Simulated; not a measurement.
# TiZn3: strain energy, fitted

TiZn3, Pm-3m, a = 3.855 Å. The structure is a COD entry; whether it is the stable form wasn't checked. The program: PBEsol, PAW, 420 eV, Γ-centred 14×14×14 mesh on 4 atoms, Gaussian smearing 0.10 eV; no spin polarisation. Series: shear of c along a, cell held, atoms fixed by symmetry; x is the strain in per cent (engineering shear). y is the free energy over the unstrained cell, V0 = 14.324 Å³/atom. Symmetry makes y even in x.

| x (%) | y (meV/atom) |
| --- | --- |
| 0.0 | 0.00 |
| 2.0 | 1.56 |
| 4.0 | 6.21 |
| 6.0 | 13.91 |
| 8.0 | 24.64 |
| 12.0 | ? |

Question: Fit y = c2 x² + c4 x⁴ to the other rows, turn c2 into a modulus, and predict the missing energy.

Answer: Least squares on the rows shown. y = 0.38862 x² − 5.7030×10⁻⁵ x⁴. In eV per unit strain² c2 is 3.886; this is the shear stiffness (E = ½ C V0 γ²): 2 × 3.886 × 160.2 / (14.324) = 87 GPa. At x = 12.0 the fit asked for gives 54.78 meV/atom. The run gave 55.40 meV/atom, so the fit is 0.62 meV/atom too low, 1.1 % of the span of the series, against an rms of 0.006 meV/atom on the fitted rows. The row lies outside the fitted range. With a term in x⁶ added, a fit to the same known rows predicts 55.92 meV/atom, which misses by about as much or more on the other side: the known rows don't fix the higher terms.

Time and hardware: 6 of the runs behind this (PBEsol single point; inputs of 4 atoms) took 15 s to 1.7 min of wall time each (median 81 s), on one thread of Arm Neoverse V1. Launch command: `dft run input.yaml --threads 1 --pin off --max-ram 2560MiB --backend cpu --events-out ev --progress --plain --runs-dir out`. The hosts were shared, and the program was a development build.
